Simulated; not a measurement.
# Cu3Pd under changes of volume

One of the cells (12.561 Å³/atom); the others are scaled copies at fixed shape and fractional positions:

```
Pd Cu
1.0
     3.69000    0.00000    0.00000
     0.00000    3.69000    0.00000
     0.00000    0.00000    3.69000
Pd Cu
1 3
Direct
  0.00000 0.00000 0.00000
  0.50000 0.50000 0.00000
  0.50000 0.00000 0.50000
  0.00000 0.50000 0.50000
```

* Program: an electronic-structure code
* Functional: LDA
* Potentials or basis: built-in PAW
* Cutoff: 420 eV (not typed: the program's choice for these potentials)
* k mesh: 7 × 7 × 7
* Occupations: fermi-dirac, width 0.05 eV
* Spin: no spin polarisation

```csv
volume (Å³/atom),energy over the lowest point (meV/atom),pressure (GPa)
11.807,0.00,-0.2
12.058,3.52,-4.1
12.310,12.82,-7.6
12.561,27.20,-10.6
12.812,46.03,-13.3
13.063,?,?
13.315,94.87,-17.6
```

What does the run at 13.063 Å³/atom give?

Energy over the lowest point 68.75 meV/atom; pressure -15.6 GPa.

Worked out: A Birch-Murnaghan fit of order 3 (a polynomial in V^(-2/3)) to the other rows has its minimum at 11.79 Å³/atom, just outside them, with B0 = V·E''(V) = 199 GPa and B' = 5.2. It gives 68.70 meV/atom at 13.063 Å³/atom, against the run's 68.75, and -dE/dV = -15.6 GPa, against -15.6.

Energies are extrapolated to zero smearing.

Caveats: the PAW data sets come from PBE, with cores solved anew for the run's functional, which leaves a small shift of forces and pressure.

Time and hardware: 7 timed runs behind this (LDA single point; inputs of 4 atoms) took 2.2 to 3.2 s of wall time each (median 2.4 s), on one thread of Intel Xeon at 2.3 GHz. Launch command: `dft run input.yaml --threads 1 --pin off --max-ram 3584MiB --backend cpu --events-out ev --progress --plain --runs-dir out`. The hosts were shared with other jobs. The program was a development build.
